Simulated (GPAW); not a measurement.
# Ta (Im-3m) in GPAW: notebook, part 2 of 2

GPAW 26.7.0.

## 4. Equation of state, SOGGA

run.py reads:

```python
from ase.eos import EquationOfState
from ase.io import Trajectory, read
from ase.units import GPa
from gpaw import GPAW, PW, setup_paths

setup_paths.insert(0, '.')

atoms = read('POSCAR')

traj = Trajectory('eos.traj', 'w')
volumes, energies = [], []
for x in [0.94, 0.96, 0.98, 1.0, 1.02, 1.04, 1.06]:
    a = atoms.copy()
    a.set_cell(atoms.cell * x**(1 / 3), scale_atoms=True)
    calc = GPAW(mode=PW(600),
                xc='GGA_X_SOGGA+GGA_C_PBE_SOL',
                kpts={'size': (11, 11, 11), 'gamma': True},
                occupations={'name': 'fermi-dirac', 'width': 0.05},
                nbands=15,
                convergence={'density': 1e-05, 'energy': 1e-05},
                maxiter=150,
                txt=f'eos-{x:.2f}.txt')
    a.calc = calc
    energies.append(a.get_potential_energy(force_consistent=True))
    volumes.append(a.get_volume())
    p = -a.get_stress()[:3].mean() / GPa
    calc.write(f'eos-{x:.2f}.gpw')
    traj.write(a)
    print(f'{x:.2f} {volumes[-1]:10.4f} A^3 {energies[-1]:14.6f} eV {p:9.3f} GPa', flush=True)

v0, e0, B = EquationOfState(volumes, energies, eos='birchmurnaghan').fit()
print(f'V0 = {v0:.4f} A^3, E0 = {e0:.6f} eV, B0 = {B / GPa:.2f} GPa')
```

POSCAR reads:

```
Ta
1.0
   -1.6512800000      1.6512800000      1.6512800000
    1.6512800000     -1.6512800000      1.6512800000
    1.6512800000      1.6512800000     -1.6512800000
Ta
1
Direct
    0.0000000000      0.0000000000      0.0000000000
```

The run is started by

```bash
$ gpaw-setup -f GGA_X_SOGGA+GGA_C_PBE_SOL Ta
$ OMP_NUM_THREADS=1 python run.py
```

The run converged. Its results:

| Quantity | Value |
| --- | --- |
| Equilibrium volume | 17.64 Å³/atom |
| Bulk modulus | 213 GPa |
| Pressure derivative of the bulk modulus | 4.4 |

Energy against volume, from the lowest point:
```
volume (Å³/atom)  energy (meV/atom)
          16.930              20.21
          17.290               4.66
          17.650               0.00
          18.010               5.07
          18.371              18.83
          18.731              40.39
          19.091              68.98
```

## 5. Equation of state, r2SCAN+U

run.py: that of step 4 with these lines changed.

```diff
@@ -1,9 +1,13 @@
+from ase import Atoms
 from ase.eos import EquationOfState
-from ase.io import Trajectory, read
+from ase.io import Trajectory
 from ase.units import GPa
-from gpaw import GPAW, PW, setup_paths
+from gpaw import GPAW, PW
 
-setup_paths.insert(0, '.')
-
-atoms = read('POSCAR')
+atoms = Atoms(['Ta'],
+              cell=[[-1.65128, 1.65128, 1.65128],
+                    [1.65128, -1.65128, 1.65128],
+                    [1.65128, 1.65128, -1.65128]],
+              scaled_positions=[[0.0, 0.0, 0.0]],
+              pbc=True)
 
@@ -15,5 +19,6 @@
     calc = GPAW(mode=PW(600),
-                xc='GGA_X_SOGGA+GGA_C_PBE_SOL',
+                xc='MGGA_X_R2SCAN+MGGA_C_R2SCAN',
                 kpts={'size': (11, 11, 11), 'gamma': True},
                 occupations={'name': 'fermi-dirac', 'width': 0.05},
+                setups={'Ta': ':d,5.3'},
                 nbands=15,
```

Potentials or basis: GPAW PAW data sets (gpaw-data 1.2.1), pw.

The run is started by

```bash
$ OMP_NUM_THREADS=1 python run.py
```

Results (log left out):

- Equilibrium volume: 20.29 Å³/atom (rough: see the caveat)
- Bulk modulus: 131 GPa (rough)

Energy against volume, from the lowest point:
| volume (Å³/atom) | energy (meV/atom) |
| --- | --- |
| 16.930 | 287.11 |
| 17.290 | 212.49 |
| 17.650 | 149.63 |
| 18.010 | 98.35 |
| 18.371 | 56.98 |
| 18.731 | 24.33 |
| 19.091 | 0.00 |

Caveat: the minimum lies near or beyond the end of the volumes run; the PAW data sets were made with another functional, which shifts forces and pressure a little; the U is typed as a test and isn't derived for this compound.

## 6. Equation of state, PBEsol+D4

run.py reads:

```python
from ase.calculators.mixing import SumCalculator
from ase.eos import EquationOfState
from ase.io import Trajectory, read
from ase.units import GPa
from dftd4.ase import DFTD4
from gpaw import GPAW, PW, setup_paths

setup_paths.insert(0, '.')

atoms = read('POSCAR')

traj = Trajectory('eos.traj', 'w')
volumes, energies = [], []
for x in [0.94, 0.96, 0.98, 1.0, 1.02, 1.04, 1.06]:
    a = atoms.copy()
    a.set_cell(atoms.cell * x**(1 / 3), scale_atoms=True)
    calc = GPAW(mode=PW(600),
                xc='PBEsol',
                kpts={'size': (11, 11, 11), 'gamma': True},
                occupations={'name': 'fermi-dirac', 'width': 0.05},
                nbands=15,
                convergence={'density': 1e-05, 'energy': 1e-05},
                maxiter=150,
                txt=f'eos-{x:.2f}.txt')
    a.calc = SumCalculator([calc, DFTD4(method='pbesol')])
    energies.append(a.get_potential_energy())
    volumes.append(a.get_volume())
    p = -a.get_stress()[:3].mean() / GPa
    calc.write(f'eos-{x:.2f}.gpw')
    traj.write(a)
    print(f'{x:.2f} {volumes[-1]:10.4f} A^3 {energies[-1]:14.6f} eV {p:9.3f} GPa', flush=True)

v0, e0, B = EquationOfState(volumes, energies, eos='birchmurnaghan').fit()
print(f'V0 = {v0:.4f} A^3, E0 = {e0:.6f} eV, B0 = {B / GPa:.2f} GPa')
```

POSCAR is that of step 4.

Potentials or basis: PAW data sets generated in the run's folder for this functional, pw.

The run is started by

```bash
$ gpaw-setup -f PBEsol Ta
$ OMP_NUM_THREADS=1 python run.py
```

The run converged. Its results:

| Quantity | Value |
| --- | --- |
| Equilibrium volume | 17.52 Å³/atom |
| Bulk modulus | 216 GPa |
| Pressure derivative of the bulk modulus | 4.4 |

Energy against volume, from the lowest point:
```csv
volume (Å³/atom),energy (meV/atom)
16.930,13.73
17.290,1.47
17.650,0.00
18.010,8.14
18.371,24.82
18.731,49.21
19.091,80.52
```

Spin-orbit coupling is left out, which matters for the levels of Ta.

## 7. The runs side by side

| level | potentials or basis | U | V0 of scaled cells (Å³/atom) | B0 (GPa) |
| --- | --- | --- | --- | --- |
| PBE+U | GPAW PAW data sets (gpaw-data 1.2.1), pw | Ta d U = 4.5 eV | - | - |
| WC | PAW data sets generated in the run's folder for this functional, pw | - | 17.73 | 211 |
| SOGGA | PAW data sets generated in the run's folder for this functional, pw | - | 17.64 | 213 |
| r2SCAN+U | GPAW PAW data sets (gpaw-data 1.2.1), pw | Ta d U = 5.3 eV | - | - |
| PBEsol+D4 | PAW data sets generated in the run's folder for this functional, pw | - | 17.52 | 216 |

Alike in all rows: task equation of state; no spin polarisation; cell as given; k mesh 11 × 11 × 11; cutoff (eV) 600; smearing fermi-dirac 0.05 eV.

Caveats: the minimum lies near or beyond the end of the volumes run (some runs); the U is typed as a test and isn't derived for this compound (some runs); the PAW data sets were made with another functional, which shifts forces and pressure a little (some runs).

Absolute energies hang on the potentials; compare differences alone.

## 8. Comparison with measurements

Step 3. A measured bulk modulus of Ta is 194 GPa (quoted in “Refinement of the equation of state of tantalum”, 2004, arxiv:cond-mat/0403080); the calculated 211 GPa misses it by +8.9 %. The fit is for a static lattice scaled at fixed shape and fixed fractional positions.

Step 4. Against the measured bulk modulus of Ta, 194 GPa (quoted in “Refinement of the equation of state of tantalum”, 2004, arxiv:cond-mat/0403080), the calculated 213 GPa is off by +9.6 %. The fit is for a static lattice scaled at fixed shape and fixed fractional positions.

Step 6. A measured bulk modulus of Ta is 194 GPa (quoted in “Refinement of the equation of state of tantalum”, 2004, arxiv:cond-mat/0403080); the calculated 216 GPa misses it by +11.3 %. The fit is for a static lattice scaled at fixed shape and fixed fractional positions.
